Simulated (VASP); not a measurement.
Write the native input for VASP 6.6.1 that does the following.

```
Task                   : relaxation of cell and atoms
Functional             : PBE
Potentials or basis    : VASP PAW PBE potentials, release 64 (Ir, Nb_sv)
Cutoff                 : 600 eV
k mesh                 : 7 × 7 × 5
Occupations            : fermi-dirac, width 0.05 eV
Spin                   : spin-orbit coupling, no magnetisation
Further INCAR settings : ALGO = Normal; EDIFF = 1e-06; IBRION = 2; EDIFFG = -0.01; NSW = 60; ISIF = 3
```

The structure of NbIr lies in POSCAR:

```
NbIr
1.0
    2.8503474350      0.0000000000      0.0000000000
    0.0000000000      2.8503474350      0.0000000000
    0.0000000000      0.0000000000      3.8610000000
Ir Nb
1 1
Direct
    0.0000000000      0.0000000000      0.0000000000
    0.5000000000      0.5000000000      0.5000000000
```

These files were run (other wordings do the same):

INCAR

```
SYSTEM = NbIr
  ALGO = Normal
  EDIFF = 1E-6
  EDIFFG = -0.01
  ENCUT = 600
  GGA = PE
  GGA_COMPAT = .FALSE.
  IBRION = 2
  ISIF = 3
  ISMEAR = -1
  LASPH = .TRUE.
  LCHARG = .FALSE.
  LMAXMIX = 4
  LORBIT = 11
  LREAL = .FALSE.
  LSORBIT = .TRUE.
  LWAVE = .FALSE.
  MAGMOM = 0 0 0 0 0 0
  NELM = 80
  NSW = 60
  PREC = Accurate
  SIGMA = 0.05
```

KPOINTS

```
k-points
0
G
  7 7 5
  0 0 0
```

Potentials or basis: VASP PAW PBE potentials, release 64 (Ir, Nb_sv).

Run with:

```bash
$ cat potpaw_PBE.64/Ir/POTCAR potpaw_PBE.64/Nb_sv/POTCAR > POTCAR
$ mpirun -np 1 vasp_ncl > vasp.out
```

Results of the run:

* Relaxed volume: 16.08 Å³/atom
* Relaxed cell: a = 2.887 Å, b = 2.887 Å, c = 3.858 Å, α = 90.00°, β = 90.00°, γ = 90.00°
* Space group after relaxing (to 0.05 Å): P4/mmm (No. 123)
* Energy gained by relaxing: 8.6 meV/atom
* Ionic steps: 12
* Pressure after relaxing: 0.0 GPa
* Valence electrons inside the program's atomic spheres: Ir 8.37; Nb 10.63

Wall time 4.5 min on 1 thread of AMD EPYC 9R45 96-Core Processor (Zen 5), on a shared host, peak memory 0.24 GiB.
